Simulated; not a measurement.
# NiTe2 (P-3m1): one cell under locks on the spin (series 3), part 2 of 2

What does it cost to force the spins of NiTe2 (P-3m1) into other sizes and orders? Cell and atoms stay fixed.

DFT LDA without U, plane waves, PAW. The steps go on from the part before.

### 4 Total moment held at first, then free, 4.00 μB per cell

The COD entry's cell or inner coordinates are ideal or old and differ from later refinements, so a difference from it is no clean test against experiment.

The input, input.yaml:

```yaml
crystal:
  lattice:
    - [3.86099755, 0.0, 0.0]
    - [-1.93049878, 3.34372196, 5.29699907]
    - [0.0, 0.0, 10.59399814]
  atoms:
    - { symbol: Ni, position: [0.0, 0.0, 0.0], spin: 2.0 }
    - { symbol: Te, position: [0.3333333333, 0.6666666667, 0.7916666667] }
    - { symbol: Te, position: [0.6666666667, 0.3333333333, 0.2083333334] }
    - { symbol: Ni, position: [0.0, 0.0, 0.5], spin: 2.0 }
    - { symbol: Te, position: [0.3333333333, 0.6666666667, 0.2916666666] }
    - { symbol: Te, position: [0.6666666667, 0.3333333333, 0.7083333334] }
basis:
  ecutwfc: 420
  ecutrho_ratio: 4
kpoints:
  mp_grid: { grid: [6, 6, 6] }
hamiltonian:
  xc: lda
scf:
  occupations: { method: gaussian, width: 0.05 }
  lower_state_search: "off"
  max_iter: 150
output:
  forces: true
  stress: true
  eigenvalues: true
  populations: true
  hubbard: { sites: [{ site: 0, l: d }, { site: 3, l: d }] }
magnetization:
  spin_polarized: true
  initial_magnetization: 4.0
  spin_locking: { lock_magnetization: soft, n_iters: 6 }
```

The lock is temporary (n_iters 6) and is released on the way.

Launch:

```
$ dft run input.yaml --threads 4 --pin off --max-ram 6144MiB --backend cpu --events-out ev --progress --plain --runs-dir out
```

Output, cut to the lines that bear on the results:

```text
Warning: output.stress: scf.convergence.dr2_threshold = 1e-7 eV (the SCF's general default) is looser than the 6e-10 eV advised for a printed stress (1e-10 eV for each atom of the cell: 6). What an SCF threshold leaves in a stress goes as its square root, and in the free energy as the [...]
Warning: RAYON_NUM_THREADS=4 ignored (pool sized by the plan → 4); use --threads N
[...]
Pseudopotentials: kind: paw
Pseudopotential: Ni, paw, valence charge 18, recommended cutoff 420 eV (normal), Ni.paw
Pseudopotential: Te, paw, valence charge 16, recommended cutoff 420 eV (normal), Te.paw
Functional definition: SPW92
[...]
Crystal: 6 atoms, lattice volume = 136.770 Å³
Basis set: ecut = 420 eV, 2657 PW (Γ)
Bands: 63, of which v1, the nominal top of the filled ones, is band 50 counted from 1 (49 counted from 0)
Symmetry: 8 space group operations
Space group: P-3m1 (ITA 164), of the structure as read, at distance tolerance 5.2e-5 Å
Magnetic group: BNS 164.85 (UNI 1315), of the structure as read, at distance tolerance 5.2e-5 Å
k-points: 68 of 216
[...]
Starting moments: Σ|m| = 4 μB on 2 of 6 sites
[...]
WARN: the starting moments were not kept: the SCF closed with an absolute magnetisation of 5.3e-6 μB, where they sum to 4 μB in size (2 sites). That is at most 0.1 of that sum. Measured as dr2_m measures the in/out step, that magnetisation stands 5.8e-12 eV from none, at or under the [...]
       -0.000000      -5.220472       0.169867
       -0.000000       0.169867      -5.632774
  P = ⅓ Tr σ = -5.4559 GPa (-54.559 kbar)
--- Band table (eV; the first three rows and the last of 136) ---
[...]
--- Löwdin populations: 6 sites ---
  site symbol       q [e]    m [muB]
     0     Ni     17.5976    -0.0000
     1     Te     16.0481     0.0000
     2     Te     16.0481     0.0000
     3     Ni     17.5976    -0.0000
     4     Te     16.0481     0.0000
     5     Te     16.0481     0.0000
  spilling = 0.006123 (of n_electrons = 100.000000)
--- Occupation matrices: 2 shells (Löwdin-built; ε = 2.00e-2, provisional) ---
  Ni0 d_3D: site group D3d (-3m); on the run's cell C2h (2/m)
  Ni0 d_3D up     Tr n = 4.4630  λ = 0.786 0.790 0.958 0.964 0.964  [2× xz 0.33 Eg(1.00)/Ag(0.50) | 3× z2 0.33 Eg(0.67)/Ag(0.67)]
  Ni0 d_3D dn     Tr n = 4.4630  λ = 0.786 0.790 0.958 0.964 0.964  [2× xz 0.33 Eg(1.00)/Ag(0.50) | 3× z2 0.33 Eg(0.67)/Ag(0.67)]
  Ni3 d_3D: site group D3d (-3m); on the run's cell C2h (2/m)
  Ni3 d_3D up     Tr n = 4.4630  λ = 0.786 0.790 0.958 0.964 0.964  [2× xz 0.33 Eg(1.00)/Ag(0.50) | 3× z2 0.33 Eg(0.67)/Ag(0.67)]
  Ni3 d_3D dn     Tr n = 4.4630  λ = 0.786 0.790 0.958 0.964 0.964  [2× xz 0.33 Eg(1.00)/Ag(0.50) | 3× z2 0.33 Eg(0.67)/Ag(0.67)]
  Tr n, λ and their labels are of the run-group-symmetrised matrices; stabiliser: 16 of 16 elements of G0×{1,Θ} (closed), max defect 9.2e-7 at τ = 4.2e-3
```

Wall time 35 s (4 threads of Arm Neoverse V2, shared host); peak memory 1 GiB.

Result: no gap, pressure -5.5 GPa, no moment over 0.05 μB in any sphere, largest force component 0.41 eV/Å, 8 symmetry operations imposed.

The shells' filling, with natural orbitals sorted by occupation:

```tsv
shell	channel	electrons	over 0.8	0.2 to 0.8	under 0.2
Ni 3d (atom 1)	up	4.46	3	2	0
Ni 3d (atom 1)	down	4.46	3	2	0
```

### 5 Antiferromagnetic start, free

Edit input.yaml of step 4 so:

```diff
@@ -6,6 +6,6 @@
   atoms:
-    - { symbol: Ni, position: [0.0, 0.0, 0.0], spin: 2.0 }
+    - { symbol: Ni, position: [0.0, 0.0, 0.0], spin: 4.0 }
     - { symbol: Te, position: [0.3333333333, 0.6666666667, 0.7916666667] }
     - { symbol: Te, position: [0.6666666667, 0.3333333333, 0.2083333334] }
-    - { symbol: Ni, position: [0.0, 0.0, 0.5], spin: 2.0 }
+    - { symbol: Ni, position: [0.0, 0.0, 0.5], spin: -4.0 }
     - { symbol: Te, position: [0.3333333333, 0.6666666667, 0.2916666666] }
@@ -29,5 +29,7 @@
   hubbard: { sites: [{ site: 0, l: d }, { site: 3, l: d }] }
+  write_density: true
+  write_potential: true
+  elf: true
+  volumetric_format: npy
 magnetization:
   spin_polarized: true
-  initial_magnetization: 4.0
-  spin_locking: { lock_magnetization: soft, n_iters: 6 }
```

Launch:

```
$ dft run input.yaml --threads 4 --pin off --max-ram 6144MiB --backend cpu --events-out ev --progress --plain --runs-dir out
```

Output, cut to the lines that bear on the results:

```text
Warning: RAYON_NUM_THREADS=4 ignored (pool sized by the plan → 4); use --threads N
[...]
[... 4 set-up lines as earlier in the session ...]
[...]
Crystal: 6 atoms, lattice volume = 136.770 Å³
Basis set: ecut = 420 eV, 2657 PW (Γ)
Bands: 65, of which v1, the nominal top of the filled ones, is band 50 counted from 1 (49 counted from 0)
Symmetry: 4 space group operations
Space group: C2/m (ITA 12), of the structure as read, at distance tolerance 5.2e-5 Å
Magnetic group: BNS 12.63 (UNI 70), of the structure as read, at distance tolerance 5.2e-5 Å
k-points: 68 of 216
[...]
Starting moments: Σ|m| = 8 μB on 2 of 6 sites
Starting magnetic order: antiferromagnet; a translation exchanges its spin sublattices: spin-degenerate at every k-point
[...]
WARN: the translation (0, 0, 0.5) carries every atom to within crystal.symmetry.tolerance of an atom of its element with the starting moment reversed, but both spin channels are solved: site 4 translated lies 5.00e-11 (fractional; 5.30e-10 Å) from site 1 (counted from 0 in this solve's [...]
WARN: the starting moments were not kept: the SCF closed with an absolute magnetisation of 7.1e-6 μB, where they sum to 8 μB in size (2 sites). That is at most 0.1 of that sum. Measured as dr2_m measures the in/out step, that magnetisation stands 2.9e-11 eV from none, at or under the [...]
       -0.000000      -5.220653       0.169843
       -0.000000       0.169843      -5.632978
  P = ⅓ Tr σ = -5.4561 GPa (-54.561 kbar)
--- Band table (eV; the first three rows and the last of 136) ---
[...]
--- Löwdin populations: 6 sites ---
  site symbol       q [e]    m [muB]
     0     Ni     17.5976    -0.0000
     1     Te     16.0481    -0.0000
     2     Te     16.0481    -0.0000
     3     Ni     17.5976     0.0000
     4     Te     16.0481     0.0000
     5     Te     16.0481     0.0000
  spilling = 0.006123 (of n_electrons = 100.000000)
--- Occupation matrices: 2 shells (Löwdin-built; ε = 2.00e-2, provisional) ---
  Ni0 d_3D: site group D3d (-3m); on the run's cell C2h (2/m)
  Ni0 d_3D up     Tr n = 4.4630  λ = 0.786 0.790 0.958 0.964 0.964  [2× xz 0.33 Eg(1.00)/Ag(0.50) | 3× z2 0.33 Eg(0.67)/Ag(0.67)]
  Ni0 d_3D dn     Tr n = 4.4630  λ = 0.786 0.790 0.958 0.964 0.964  [2× xz 0.33 Eg(1.00)/Ag(0.50) | 3× z2 0.33 Eg(0.67)/Ag(0.67)]
  Ni3 d_3D: site group D3d (-3m); on the run's cell C2h (2/m)
  Ni3 d_3D up     Tr n = 4.4630  λ = 0.786 0.790 0.958 0.964 0.964  [2× xz 0.33 Eg(1.00)/Ag(0.50) | 3× z2 0.33 Eg(0.67)/Ag(0.67)]
  Ni3 d_3D dn     Tr n = 4.4630  λ = 0.786 0.790 0.958 0.964 0.964  [2× xz 0.33 Eg(1.00)/Ag(0.50) | 3× z2 0.33 Eg(0.67)/Ag(0.67)]
  Tr n, λ and their labels are of the run-group-symmetrised matrices; stabiliser: 16 of 16 elements of G0×{1,Θ} (closed), max defect 1.9e-6 at τ = 4.2e-3
```

Wall time 38 s (4 threads of Arm Neoverse V2, shared host); peak memory 1.1 GiB.

It ends with no gap, pressure -5.5 GPa, no moment over 0.05 μB in any sphere, largest force component 0.41 eV/Å, 4 symmetry operations imposed.

How the shells are filled (orbitals counted by the eigenvalues of the occupation matrices):

```tsv
shell	channel	electrons	over 0.8	0.2 to 0.8	under 0.2
Ni 3d (atom 1)	up	4.46	3	2	0
Ni 3d (atom 1)	down	4.46	3	2	0
```

Density in a lattice plane of the grid's cell (edges 3.86 and 10.59 Å, at 0.000 of the third edge), which holds Ni.

Values in e/Å³, 12 rows by 6 columns:
```
 0.76  0.33  0.28  0.33  0.28  0.33
 0.06  0.09  0.21  0.32  0.21  0.09
 0.02  0.04  0.10  0.14  0.10  0.04
 0.07  0.09  0.21  0.32  0.21  0.09
 0.72  0.33  0.28  0.33  0.28  0.33
55.25  3.30  0.24  0.16  0.24  3.30
 0.72  0.33  0.28  0.33  0.28  0.33
 0.07  0.09  0.21  0.32  0.21  0.09
 0.02  0.04  0.10  0.14  0.10  0.04
 0.06  0.09  0.21  0.32  0.21  0.09
 0.76  0.33  0.28  0.33  0.28  0.33
60.62  3.51  0.24  0.16  0.24  3.51
```
Columns run along the first of these edges and rows up along the second, over one cell in 6 and 12 even steps from the bottom left corner. Atoms in the plane (fractional): Ni at (0.00, 0.00), Ni at (0.00, 0.50).

ELF in the same plane.

Ten even steps from ' ' (0.02) to '@' (0.73):
```
++--::++++++::--
::::**##**##**::
..::**######**::
    --++**++--  
    ..::--::..  
    --**##**--  
..::++######++::
::::**##**##**::
++--::++++++::--
@@++::------::++
++--::++++++::--
::::**##**##**::
..::++######++::
    --**##**--  
    ..::--::..  
    --++**++--  
..::**######**::
::::**##**##**::
++--::++++++::--
@@++::------::++
```
Columns run along the first of these edges and rows up along the second, over one cell in 8 and 20 even steps from the bottom left corner. Atoms in the plane (fractional): Ni at (0.00, 0.00), Ni at (0.00, 0.50).

Both are smooth fields of the valence electrons: close to the nuclei they are not physical.

Outside the cores ELF peaks at 0.66 beside Te, off the lines to its neighbours, 1.3 Å from Te; 0.63 on the Te–Ni line, 1.2 Å from Te.

ELF in the plane through atom 1 (Ni) and two of its nearest Te neighbours, 7.2 Å on a side, that atom in the middle and its first bond to the right.

Values, 10 rows by 13 columns:
```
0.29 0.25 0.22 0.23 0.51 0.55 0.57 0.57 0.17 0.44 0.56 0.52 0.53
0.21 0.55 0.34 0.29 0.52 0.06 0.05 0.53 0.38 0.39 0.62 0.56 0.59
0.19 0.28 0.23 0.28 0.49 0.29 0.29 0.53 0.27 0.10 0.26 0.33 0.22
0.38 0.58 0.56 0.38 0.27 0.46 0.43 0.32 0.19 0.44 0.56 0.58 0.37
0.54 0.21 0.09 0.46 0.41 0.24 0.42 0.24 0.44 0.50 0.08 0.22 0.57
0.57 0.22 0.08 0.50 0.44 0.24 0.42 0.24 0.41 0.46 0.09 0.21 0.54
0.37 0.58 0.56 0.44 0.19 0.32 0.43 0.46 0.27 0.38 0.56 0.58 0.38
0.22 0.33 0.26 0.10 0.27 0.53 0.29 0.29 0.49 0.28 0.23 0.28 0.19
0.59 0.56 0.62 0.39 0.38 0.53 0.05 0.06 0.52 0.29 0.34 0.55 0.21
0.53 0.52 0.56 0.44 0.17 0.57 0.57 0.55 0.51 0.23 0.22 0.25 0.29
```
Atoms in the plane (Å from the middle): Te (-2.6, 0.0), Te (0.3, -2.6), Ni (-2.9, 2.6), Te (-0.3, 2.6), Te (2.6, 0.0), Ni (0.0, 0.0), Ni (2.9, -2.6).

### 6 All runs side by side

The summary covers parts 1 to 2.

Energies count from the lowest free state and have the smearing extrapolated to zero.

| start | energy (meV/atom) | gap (eV) | pressure (GPa) | largest moment (μB) | SCF cycles | time |
| --- | --- | --- | --- | --- | --- | --- |
| antiferromagnetic site moments held at first, then free (earlier series) | 0.0 | metal | -5.5 | 0.00 | 37 | 47 s |
| total moment held at first, then free, 4.00 μB per cell | 0.0 | metal | -5.5 | 0.00 | 21 | 35 s |
| antiferromagnetic start, free | 0.0 | metal | -5.5 | 0.00 | 21 | 38 s |
| ferromagnetic start, free, default search | 0.0 | metal | -5.5 | 0.00 | 13 | 28 s |
| total moment locked, 8.00 μB per cell [held] | 1127.8 | metal | 7.8 | 1.38 | 13 | 25 s |

The 4 free runs end within about 1 meV/atom of each other. The run with the program's default settings reaches the lowest one found. The cheapest of the held states, «total moment locked, 8.00 μB per cell», lies +1128 meV/atom from the lowest free state; part of that can come from another filling of the orbitals. The lowest state found need not be the ground state, and the geometry wasn't relaxed for any of them.
